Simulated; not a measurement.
Tuning gaps by epitaxial strain

Plane-wave DFT, PBE, scalar-relativistic PAW potentials, cutoff 420 eV, no spin-orbit coupling; no spin polarisation. Equal strain along a and b of the conventional cell, c and the atoms relaxed; gaps sought over the whole zone.

| crystal | strain: gap (eV) |
| --- | --- |
| AlP (F-43m) | -3.0 %: 1.367; -2.0 %: 1.458; -1.0 %: 1.547; +0.0 %: 1.632; +1.0 %: 1.526; +2.0 %: 1.426; +3.0 %: 1.331 |
| Cu₂O (Pn-3m) | -3.0 %: 0.418; -2.0 %: 0.440; -1.0 %: 0.459; +0.0 %: 0.476; +1.0 %: 0.428; +2.0 %: 0.382; +3.0 %: 0.339 |
| SiC (P6_3mc) | -6.0 %: 1.351; -4.0 %: 1.726; -2.0 %: 2.042; +0.0 %: 2.307; +2.0 %: 2.447; +4.0 %: 2.169; +6.0 %: 1.910 |
| ZnS (F-43m) | -3.0 %: 2.034; -2.0 %: 2.032; -1.0 %: 2.025; +0.0 %: 2.018; +1.0 %: 1.933; +2.0 %: 1.852; +3.0 %: 1.775 |
| AlN (P6_3mc) | -4.5 %: 4.438; -3.0 %: 4.410; -1.5 %: 4.333; +0.0 %: 4.034; +1.5 %: 3.735; +3.0 %: 3.445; +4.5 %: 3.168 |

Q: What are the slopes on either side of zero strain, and why can they differ?

A: AlP (F-43m) +85 and -106; Cu₂O (Pn-3m) +17 and -48; SiC (P6_3mc) +133 and +70; ZnS (F-43m) -7 and -85; AlN (P6_3mc) -199 and -199 meV per % (over the first step on the compressive side, then on the tensile side; a positive slope means the gap grows as the plane is stretched). The slope drops from the first side to the second in AlP (F-43m), Cu₂O (Pn-3m), SiC (P6_3mc), ZnS (F-43m). The gap is the smallest distance between any valence top and conduction valley, so its slope drops where another pair takes over. In AlP (F-43m), Cu₂O (Pn-3m), ZnS (F-43m) the shear part of the strain lowers the cubic symmetry and splits a degenerate band edge or a set of equal valleys, and whichever member moves into the gap sets it on each side of zero. In SiC (P6_3mc) the strain keeps the symmetry, so nothing splits at zero; most likely two bands or valleys cross within a step of it. Relaxations kept the strained cell's symmetry, so distortions at large strain weren't sought, and coherent films seldom hold more than 2 to 3 %. Splitting by shear is how strain cuts scattering and transport mass in Si and Ge channels; masses under strain weren't computed. The slope of one pair of band edges is as a rule more reliable than the Kohn–Sham gap, while the strain at which pairs cross shifts with the functional.

Cost: about 25 core-minutes for the runs cited, on Intel Xeon Platinum 8559C (Emerald Rapids), Arm Neoverse V2, Arm Neoverse V1 (shared hosts).